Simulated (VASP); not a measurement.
# CuNi (R-3m) in VASP: a series of runs

The runs below take CuNi through band structure, relaxation of the atoms, with RPBE+U, PBE+U.

Program: VASP 6.6.1. These are calculated values, not measurements. Logs are shortened: lines on timing, memory, paths and dates and some standing lists are left out, and cuts for length are marked.

## 1. The crystal as given

It takes space group R-3m (No. 166, trigonal). The conventional cell has a = 2.478 Å, b = 2.478 Å, c = 12.215 Å, α = 90.00°, β = 90.00°, γ = 120.00°. Around Ni (site symmetry -3m) lie 6 Ni at 2.48 Å and 6 Cu at 2.49 Å. Cu (site symmetry -3m) has 6 Cu at 2.48 Å and 6 Ni at 2.49 Å as nearest neighbours.

The cell comes from a database or a generator and needn't be the stable form of this composition.

## 2. Band structure, RPBE+U, collinear spin, ferromagnetic start

File run.py:

```python
from ase.calculators.vasp import Vasp
from ase.dft.bandgap import bandgap
from ase.spacegroup import crystal

atoms = crystal(
    ['Cu', 'Ni'],
    basis=[[0.0, 0.0, 0.0], [0.3333333333, 0.6666666667, 0.1666666667]],
    spacegroup=166,
    setting=1,
    cellpar=[2.47797141, 2.47797141, 12.21454999, 90.0, 90.0, 120.0],
    primitive_cell=True,
)
atoms.set_initial_magnetic_moments([1.0, 0.6])
calc = Vasp(
    directory='calc',
    xc='rpbe',
    pp='PBE',
    setups='recommended',
    prec='Accurate',
    encut=520,
    ediff=1e-07,
    ismear=-1,
    sigma=0.02,
    lreal=False,
    lasph=True,
    nelm=120,
    algo='Normal',
    isif=2,
    lwave=False,
    lcharg=True,
    ispin=2,
    lorbit=11,
    lmaxmix=4,
    ldautype=1,
    ldauprint=1,
    ldau_luj={'Cu': {'L': 2, 'U': 6.2, 'J': 0.5}, 'Ni': {'L': 2, 'U': 2, 'J': 0.5}},
    kpts=[12, 12, 12],
    gamma=True,
)
atoms.calc = calc

print('energy (eV):', atoms.get_potential_energy())
print('free energy (eV):', atoms.get_potential_energy(force_consistent=True))
efermi = calc.get_fermi_level()
print('Fermi level (eV):', efermi)
path = atoms.cell.bandpath(npoints=60, eps=1e-4)
print('path:', path.path)
calc.set(kpts=path.kpts, reciprocal=True, icharg=11, isym=0, lcharg=False)
calc.calculate(atoms)
print('gap on the path (eV):', bandgap(calc, efermi=efermi)[0])
print('direct gap on the path (eV):', bandgap(calc, efermi=efermi, direct=True)[0])
```

Potentials or basis: VASP PAW PBE potentials, release 64 (Ni, Cu).

Command:

```console
$ python run.py
```

Log:

```text
energy (eV): -5.25948124
free energy (eV): -5.26003089
Fermi level (eV): 8.49302659
path: GLB1,BZGX,QFP1Z,LP
gap on the path (eV): 0.0
direct gap on the path (eV): 0.0
```

OUTCAR:

```text
ENCUT = 520.000000
   EDIFF = 1.00e-07
   GGA = RP
   PREC = Accurate
   ICHARG = 11
   ISIF = 2
   ISMEAR = -1
   ISPIN = 2
   ISYM = 0
   LORBIT = 11
   NELM = 120
   LASPH = .TRUE.
   LREAL = .FALSE.

 ion  position               nearest neighbor table
   1  0.500  0.500  0.500-   2 2.49   2 2.49   2 2.49   2 2.49   2 2.49   2 2.49
   2  0.000  0.000  0.000-   1 2.49   1 2.49   1 2.49   1 2.49   1 2.49   1 2.49

IMPORTANT INFORMATION: All symmetrisations will be switched off!
NOSYMM: (Re-)initialisation of all symmetry stuff for point group C_1.

----------------------------------------------------------------------------------------

                                     Primitive cell

  volume of cell :      21.6511

  direct lattice vectors                    reciprocal lattice vectors
     1.238985705  0.715328730  4.071516663     0.403555907  0.232993112  0.081869574
    -1.238985705  0.715328730  4.071516663    -0.403555907  0.232993112  0.081869574
    -0.000000000 -1.430657461  4.071516663     0.000000000 -0.465986223  0.081869574

  length of vectors
     4.315556593  4.315556593  4.315556593     0.473123438  0.473123438  0.473123438

  position of ions in fractional coordinates (direct lattice)
     0.500000000  0.500000000  0.500000000
     0.000000000  0.000000000  0.000000000

  ion indices of the primitive-cell ions
   primitive index   ion index
                 1           1
                 2           2

----------------------------------------------------------------------------------------

 KPOINTS: KPOINTS created by Atomic Simulation Env

Read explicit list of k-points.

 Found     60 k-points:

 Following reciprocal coordinates:
            Coordinates               Weight
  0.000000  0.000000  0.000000      0.016667
  0.062500  0.000000  0.000000      0.016667
  0.125000  0.000000  0.000000      0.016667
  0.187500  0.000000  0.000000      0.016667
  0.250000  0.000000  0.000000      0.016667
  0.312500  0.000000  0.000000      0.016667
[... 16 lines left out ...]
  0.534751  0.500000  0.465249      0.016667
  0.500000  0.500000  0.500000      0.016667
 [... further k-points ...]
   k-points           NKPTS =     60   k-points in BZ     NKDIM =     60   number of bands    NBANDS=     15
   number of dos      NEDOS =    301   number of ions     NIONS =      2
   total plane-waves  NPLWV =  32768
   dimension x,y,z NGX =    32 NGY =   32 NGZ =   32
   dimension x,y,z NGXF=    64 NGYF=   64 NGZF=   64
   ions per type =               1   1
   NGX,Y,Z   is equivalent  to a cutoff of  12.33, 12.33, 12.33 a.u.
   NGXF,Y,Z  is equivalent  to a cutoff of  24.65, 24.65, 24.65 a.u.
 SYSTEM =  unknown system
   PREC   = accura    normal or accurate (medium, high low for compatibility)
   ISTART =      0    job   : 0-new  1-cont  2-samecut
   ICHARG =     11    charge: 1-file 2-atom 10-const
   ISPIN  =      2    spin polarized calculation?
   LNONCOLLINEAR =      F non collinear calculations
   LSORBIT =      F    spin-orbit coupling
   LASPH  =      T    aspherical Exc in radial PAW
   ENCUT  =  520.0 eV  38.22 Ry    6.18 a.u.   8.02  8.02  8.02*2*pi/ulx,y,z
   NELM   =    120;   NELMIN=  2; NELMDL=  0     # of ELM steps
   EDIFF  = 0.1E-06   stopping-criterion for ELM
   LREAL  =      F    real-space projection
   EDIFFG = 0.1E-05   stopping-criterion for IOM
   NSW    =      0    number of steps for IOM
   IBRION =     -1    ionic relax: 0-MD 1-quasi-New 2-CG
   NFREE  =      0    steps in history (QN), initial steepest desc. (CG)
   ISIF   =      2    stress and relaxation
   ISYM   =      0    0-nonsym 1-usesym 2-fastsym
   POTIM  = 0.5000    time-step for ionic-motion
[... 58 lines left out ...]
  o =  0.8423  v = -0.0511 -0.2146 -0.0000  0.0112  0.9753  0.0000  0.0000  0.0000  0.0000  0.0000      0.0000  0.0000  0.0000  0.0000  0.0000  0.0000  0.0000  0.0000  0.0000  0.0000
  o =  0.8426  v =  0.0000  0.0000 -1.0000 -0.0000 -0.0000  0.0000  0.0000  0.0000  0.0000  0.0000      0.0000  0.0000  0.0000  0.0000  0.0000  0.0000  0.0000  0.0000  0.0000  0.0000
  o =  0.8741  v =  0.0000  0.0000  0.0000  0.0000  0.0000  0.1230 -0.2698 -0.0000  0.9544 -0.0348      0.0000  0.0000  0.0000  0.0000  0.0000  0.0000  0.0000  0.0000  0.0000  0.0000
  o =  0.8741  v =  0.0000  0.0000  0.0000  0.0000  0.0000  0.0348  0.9544  0.0000  0.2698  0.1230      0.0000  0.0000  0.0000  0.0000  0.0000  0.0000  0.0000  0.0000  0.0000  0.0000
  o =  0.8798  v = -0.2106  0.1945  0.0000 -0.9571  0.0428  0.0000  0.0000  0.0000  0.0000  0.0000      0.0000  0.0000  0.0000  0.0000  0.0000  0.0000  0.0000  0.0000  0.0000  0.0000
  o =  0.8798  v =  0.0428  0.9571  0.0000  0.1945  0.2106  0.0000  0.0000  0.0000  0.0000  0.0000      0.0000  0.0000  0.0000  0.0000  0.0000  0.0000  0.0000  0.0000  0.0000  0.0000

atom =   2  type =  2  l = 2

 onsite density matrix

spin component  1

  0.9409 -0.0000 -0.0000  0.0055  0.0000
 -0.0000  0.9413  0.0000  0.0000  0.0055
 -0.0000  0.0000  0.9354 -0.0000  0.0000
  0.0055  0.0000 -0.0000  0.9413 -0.0000
  0.0000  0.0055  0.0000 -0.0000  0.9409

spin component  2

  0.9419 -0.0000 -0.0000  0.0058  0.0000
 -0.0000  0.9418  0.0000  0.0000  0.0058
 -0.0000  0.0000  0.9361 -0.0000  0.0000
  0.0058  0.0000 -0.0000  0.9418 -0.0000
  0.0000  0.0058  0.0000 -0.0000  0.9419

 occupancies and eigenvectors

  o =  0.9354  v =  0.0000  0.0000  1.0000 -0.0000 -0.0000  0.0000  0.0000  0.0000  0.0000  0.0000      0.0000  0.0000  0.0000  0.0000  0.0000  0.0000  0.0000  0.0000  0.0000  0.0000
  o =  0.9356  v = -0.2907 -0.6334  0.0000  0.2786  0.6608  0.0000  0.0000  0.0000  0.0000  0.0000      0.0000  0.0000  0.0000  0.0000  0.0000  0.0000  0.0000  0.0000  0.0000  0.0000
  o =  0.9356  v =  0.6608 -0.2786  0.0000 -0.6334  0.2907  0.0000  0.0000  0.0000  0.0000  0.0000      0.0000  0.0000  0.0000  0.0000  0.0000  0.0000  0.0000  0.0000  0.0000  0.0000
  o =  0.9360  v =  0.0000  0.0000  0.0000  0.0000  0.0000 -0.6730 -0.2111 -0.0000  0.6771  0.2098      0.0000  0.0000  0.0000  0.0000  0.0000  0.0000  0.0000  0.0000  0.0000  0.0000
  o =  0.9360  v =  0.0000  0.0000  0.0000  0.0000  0.0000  0.2098 -0.6771  0.0000 -0.2111  0.6730      0.0000  0.0000  0.0000  0.0000  0.0000  0.0000  0.0000  0.0000  0.0000  0.0000
  o =  0.9361  v =  0.0000  0.0000  0.0000  0.0000  0.0000 -0.0000 -0.0000  1.0000  0.0000  0.0000      0.0000  0.0000  0.0000  0.0000  0.0000  0.0000  0.0000  0.0000  0.0000  0.0000
  o =  0.9466  v =  0.3426 -0.6272 -0.0000  0.3574 -0.6012  0.0000  0.0000  0.0000  0.0000  0.0000      0.0000  0.0000  0.0000  0.0000  0.0000  0.0000  0.0000  0.0000  0.0000  0.0000
  o =  0.9466  v = -0.6012 -0.3574  0.0000 -0.6272 -0.3426  0.0000  0.0000  0.0000  0.0000  0.0000      0.0000  0.0000  0.0000  0.0000  0.0000  0.0000  0.0000  0.0000  0.0000  0.0000
  o =  0.9477  v =  0.0000  0.0000  0.0000  0.0000  0.0000  0.0000 -0.7050 -0.0000  0.0000 -0.7092      0.0000  0.0000  0.0000  0.0000  0.0000  0.0000  0.0000  0.0000  0.0000  0.0000
  o =  0.9477  v =  0.0000  0.0000  0.0000  0.0000  0.0000  0.7092  0.0000 -0.0000  0.7050  0.0000      0.0000  0.0000  0.0000  0.0000  0.0000  0.0000  0.0000  0.0000  0.0000  0.0000

 number of electron      20.9999995 magnetization       0.0819055

 Free energy of the ion-electron system (eV)
  ---------------------------------------------------
  ext. energy  EPLUGINS =         0.00000000
  ---------------------------------------------------
  free energy    TOTEN  =        -6.71849259 eV

  energy without entropy =       -6.71621920  energy(sigma->0) =       -6.71735589

 E-fermi :   8.2850     XC(G=0): -13.0439

 val. band max:        8.2578818343   @ k =   0.5626   0.4374   0.0000
 cond. band min:       8.2880494925   @ k =   0.5313   0.4687   0.0000
 fundamental gap:      0.0301676582
 Fermi energy:         8.2849513997

 spin component 1

 k-point     1 :       0.0000    0.0000    0.0000
  band No.  band energies     occupation
      1      -0.2663      1.00000
      2       3.0928      1.00000
      3       4.6080      1.00000
      4       4.6080      1.00000
      5       5.3475      1.00000
      6       5.3475      1.00000
      7       5.9374      1.00000
      8       6.9000      1.00000
      9       6.9000      1.00000
     10       8.1196      0.99974
     11       8.1196      0.99974
     12       8.4267      0.00084
[... 841 lines left out ...]
      4       4.6527      1.00000
      5       4.6527      1.00000
      6       5.5455      1.00000
      7       5.5455      1.00000
      8       6.4777      1.00000
      9       6.9681      1.00000
     10       6.9681      1.00000
     11       8.0395      1.00000
     12       8.0395      1.00000
     13      22.2735      0.00000
     14      23.0449      0.00000
     15      32.4960      0.00000

 [... further k-points ...]
[... 5 lines left out ...]
  --------------------------------------------------------------------------------------
  -------------------------------------------------------------------------------------
  Total       -0.3279636      4.7944198      6.2734530      4.6501433      0.7338983      0.4769388
  in kB      -24.2692763    354.7866034    464.2349121    344.1101518     54.3083999     35.2934251
  external PRESSURE =     264.9174131 kB  Pullay stress =       0.0000000 kB

 VOLUME and BASIS-vectors are now :
 -----------------------------------------------------------------------------
  energy-cutoff  :      520.00
  volume of cell :       21.65
      direct lattice vectors                 reciprocal lattice vectors
     1.238985705  0.715328730  4.071516663     0.403555907  0.232993112  0.081869574
    -1.238985705  0.715328730  4.071516663    -0.403555907  0.232993112  0.081869574
    -0.000000000 -1.430657461  4.071516663     0.000000000 -0.465986223  0.081869574

 POSITION                                       TOTAL-FORCE (eV/Angst)
 -----------------------------------------------------------------------------------
     -0.00000      0.00000      6.10727         0.000001     -0.000003     -0.000002
      0.00000      0.00000      0.00000        -0.000001      0.000003      0.000002
 -----------------------------------------------------------------------------------
    total drift:                                0.000003      0.000000      0.000002

  FREE ENERGIE OF THE ION-ELECTRON SYSTEM (eV)
  ---------------------------------------------------
  free  energy   TOTEN  =        -6.7184925869 eV

  energy  without entropy=       -6.7162192027  energy(sigma->0) =       -6.71735589

 total charge

# of ion       s       p       d       tot
------------------------------------------
    1        0.549   0.374   8.437   9.361
    2        0.497   0.343   9.400  10.239
--------------------------------------------------
tot          1.046   0.717  17.837  19.600

 magnetization (x)

# of ion       s       p       d       tot
------------------------------------------
    1       -0.002  -0.005   0.104   0.098
    2       -0.000  -0.003   0.003  -0.001
--------------------------------------------------
tot         -0.002  -0.008   0.108   0.098
```

INCAR:

```text
ENCUT = 520.000000
SIGMA = 0.020000
EDIFF = 1.00e-07
ALGO = Normal
GGA = RP
PREC = Accurate
ICHARG = 11
ISIF = 2
ISMEAR = -1
ISPIN = 2
ISYM = 0
LDAUPRINT = 1
LDAUTYPE = 1
LMAXMIX = 4
LORBIT = 11
NELM = 120
LASPH = .TRUE.
LCHARG = .FALSE.
LWAVE = .FALSE.
LREAL = .FALSE.
LDAU = .TRUE.
LDAUL = 2 2
LDAUU = 2.000 6.200
LDAUJ = 0.500 0.500
MAGMOM = 1*1.0000 1*0.6000
```

It took 4.8 min on 1 thread of Intel Xeon Platinum 8488C (Sapphire Rapids), shared host; peak memory 0.21 GiB.

What came out:

```
Band gap along the path : none (metal or under the smearing width)
Net moment              : 0.08 μB per cell
```

Levels at the corners of the path, in eV from the Fermi level:
Spin up:
```csv
point,band 8,band 9,band 10,band 11,band 12,band 13,band 14,band 15
Γ,-1.59,-1.59,-0.37,-0.37,-0.07,5.49,22.72,24.20
L,-1.73,-0.91,-0.04,1.73,2.70,8.08,8.82,13.98
B1,-1.51,-1.35,-0.47,4.65,5.05,6.49,6.52,12.06
B,-1.51,-1.35,-0.47,4.65,5.05,6.49,6.52,12.08
Z,-2.08,-1.76,-1.76,-0.54,-0.54,13.80,14.55,24.11
Γ,-1.59,-1.59,-0.37,-0.37,-0.07,5.49,22.72,24.22
X,-1.53,-1.36,-0.51,4.50,5.36,6.45,7.11,10.29
Q,-1.53,-1.36,-0.51,4.50,5.36,6.45,7.11,10.29
F,-0.52,-0.27,-0.03,-0.01,2.75,5.57,8.96,15.07
P1,-0.78,-0.62,-0.06,1.08,1.99,5.66,10.36,14.20
Z,-2.08,-1.76,-1.76,-0.54,-0.54,13.80,14.55,24.06
L,-1.73,-0.91,-0.04,1.73,2.70,8.08,8.82,13.98
P,-0.78,-0.62,-0.06,1.08,1.99,5.66,10.36,14.20
```
Spin down:
| point | band 8 | band 9 | band 10 | band 11 | band 12 | band 13 |
| --- | --- | --- | --- | --- | --- | --- |
| Γ | -1.38 | -1.38 | -0.29 | -0.29 | -0.09 | 5.51 |
| L | -1.67 | -0.83 | 0.22 | 1.71 | 2.77 | 8.06 |
| B1 | -1.43 | -1.29 | -0.40 | 4.65 | 5.09 | 6.52 |
| B | -1.43 | -1.29 | -0.40 | 4.65 | 5.09 | 6.52 |
| Z | -2.02 | -1.52 | -1.52 | -0.45 | -0.45 | 13.78 |
| Γ | -1.38 | -1.38 | -0.29 | -0.29 | -0.09 | 5.51 |
| X | -1.45 | -1.29 | -0.44 | 4.53 | 5.38 | 6.47 |
| Q | -1.45 | -1.29 | -0.44 | 4.53 | 5.38 | 6.47 |
| F | -0.45 | -0.19 | -0.04 | 0.22 | 2.73 | 5.62 |
| P1 | -0.72 | -0.55 | 0.20 | 1.08 | 1.99 | 5.70 |
| Z | -2.02 | -1.52 | -1.52 | -0.45 | -0.45 | 13.78 |
| L | -1.67 | -0.83 | 0.22 | 1.71 | 2.77 | 8.06 |
| P | -0.72 | -0.55 | 0.20 | 1.08 | 1.99 | 5.70 |

Caveat: the log is that of the step along the path at fixed density, whose energy, stress, charges and moments have no meaning; the PAW data sets were made with another functional, which shifts forces and pressure a little; the U is typed as a test and isn't derived for this compound. The state reached can hang on the start; a lower one may exist.

## 3. Relaxation of the atoms, PBE+U, collinear spin, ferromagnetic start (cell strained at random at fixed volume)

File INCAR:

```
SYSTEM = CuNi
PREC = Accurate ; ENCUT = 520
EDIFF = 0.001 ; ISMEAR = 1
SIGMA = 0.1 ; LREAL = .FALSE.
LASPH = .TRUE. ; NELM = 100
ALGO = Normal ; ISIF = 2
LWAVE = .FALSE. ; LCHARG = .FALSE.
ISPIN = 2 ; MAGMOM = 0.6 1
LORBIT = 11 ; LMAXMIX = 4
LDAU = .TRUE. ; LDAUTYPE = 2
LDAUL = 2 2 ; LDAUU = 3 5
LDAUJ = 0.5 0.5 ; LDAUPRINT = 1
GGA = PE ; IBRION = 2
NSW = 40 ; EDIFFG = -0.005
```

File KPOINTS:

```
Automatic mesh
0
G
  12 12 12
  0 0 0
```

File POSCAR:

```
CuNi
1.0
    1.3287000000      0.7051300000      4.1764370000
   -1.1643130000      0.7039020000      4.1266290000
    0.0811300000     -1.3888370000      4.1479850000
Cu Ni
1 1
Selective dynamics
Direct
    0.0000000000      0.0000000000      0.0000000000  F F F
    0.5000000000      0.5000000000      0.5000000000  T T T
```

Potentials or basis: VASP PAW PBE potentials, release 64 (Cu, Ni).

Command:

```console
$ cat potpaw_PBE.64/Cu/POTCAR potpaw_PBE.64/Ni/POTCAR > POTCAR
$ mpirun -np 1 vasp_std > vasp.out
```

OUTCAR:

```text
SYSTEM = CuNi
   PREC = Accurate
   ENCUT = 520
   EDIFF = 0.001
   ISMEAR = 1
   LREAL = .FALSE.
   LASPH = .TRUE.
   NELM = 100
   ISIF = 2
   ISPIN = 2
   LORBIT = 11
   GGA = PE
   IBRION = 2
   NSW = 40
   EDIFFG = -0.005

 ion  position               nearest neighbor table
   1  0.000  0.000  0.000-   2 2.48   2 2.48   2 2.50   2 2.50   2 2.56   2 2.56
   2  0.500  0.500  0.500-   1 2.48   1 2.48   1 2.50   1 2.50   1 2.56   1 2.56

  LATTYP: Found a triclinic cell.
 ALAT       =     2.4935108107
 B/A-ratio  =     0.9766925251
 C/A-ratio  =     1.9868540789
 COS(alpha) =     0.0006049377
[... 1172 lines left out ...]

 VOLUME and BASIS-vectors are now :
 -----------------------------------------------------------------------------
  energy-cutoff  :      520.00
  volume of cell :       21.65
      direct lattice vectors                 reciprocal lattice vectors
     1.328700000  0.705130000  4.176437000     0.399564095  0.238526151  0.072048792
    -1.164313000  0.703902000  4.126629000    -0.402994361  0.238907059  0.087873485
     0.081130000 -1.388837000  4.147985000    -0.001385264 -0.477839299  0.081116853

 POSITION                                       TOTAL-FORCE (eV/Angst)
 -----------------------------------------------------------------------------------
      0.00000      0.00000      0.00000         0.000000     -0.000000      0.000000
      0.12276      0.01010      6.22553        -0.000000      0.000000     -0.000000
 -----------------------------------------------------------------------------------
    total drift:                                0.000000     -0.000000      0.000000

  FREE ENERGIE OF THE ION-ELECTRON SYSTEM (eV)
  ---------------------------------------------------
  free  energy   TOTEN  =        -5.4822566508 eV

  energy  without entropy=       -5.4828663484  energy(sigma->0) =       -5.48245988

 reached required accuracy - stopping structural energy minimisation

 total charge

# of ion       s       p       d       tot
------------------------------------------
    1        0.463   0.403   9.269  10.136
    2        0.473   0.428   8.574   9.475
--------------------------------------------------
tot          0.937   0.831  17.843  19.611

 magnetization (x)

# of ion       s       p       d       tot
------------------------------------------
    1       -0.002  -0.014  -0.010  -0.026
    2       -0.010  -0.024   0.580   0.546
--------------------------------------------------
tot         -0.012  -0.038   0.570   0.520
```

CONTCAR:

```text
CuNi
   1.00000000000000
     1.3287000000000000    0.7051300000000000    4.1764370000000000
    -1.1643129999999999    0.7039020000000000    4.1266290000000003
     0.0811300000000000   -1.3888370000000001    4.1479850000000003
  Cu              Ni
     1     1
Selective dynamics
Direct
     0.0000000000000000    0.0000000000000000    0.0000000000000000   F   F   F
     0.5000000000000000    0.5000000000000000    0.5000000000000000   T   T   T

  0.00000000E+00  0.00000000E+00  0.00000000E+00
  0.00000000E+00  0.00000000E+00  0.00000000E+00
```

Wall time 14 min (1 thread of Intel Xeon Platinum 8488C (Sapphire Rapids), shared host); peak memory 0.63 GiB.

These settings aren't checked as converged (typed here: ISMEAR = 1; SIGMA = 0.1; EDIFF = 0.001): the numbers below hold their error.

Results:

| Property | Result |
| --- | --- |
| Free energy | -5.4823 eV |
| Pressure after relaxing | 6.4 GPa |
| Band gap on the k mesh | none (metal or under the smearing width) |
| Net moment | 0.49 μB per cell |
| Site moments | Cu -0.03; Ni +0.55 μB |
| Valence electrons inside the program's atomic spheres | Cu 10.14; Ni 9.47 |

Caveat: the relaxation stopped at its first step, so nothing moved; the U is typed as a test and isn't derived for this compound.

## 4. The reference run

An earlier run on the cell as given: functional PBE; potentials or basis VASP PAW PBE potentials, release 64 (Cu, Ni); cutoff 520 eV; k mesh 12 × 12 × 12; occupations fermi-dirac, width 0.05 eV; collinear spin, ferromagnetic start; starting moments [0.6, 1.0] μB.

- Pressure: 8.7 GPa
- Band gap on the k mesh: none (metal or under the smearing width)
- Net moment: 0.00 μB per cell
- Valence electrons inside the program's atomic spheres: Cu 10.10; Ni 9.35
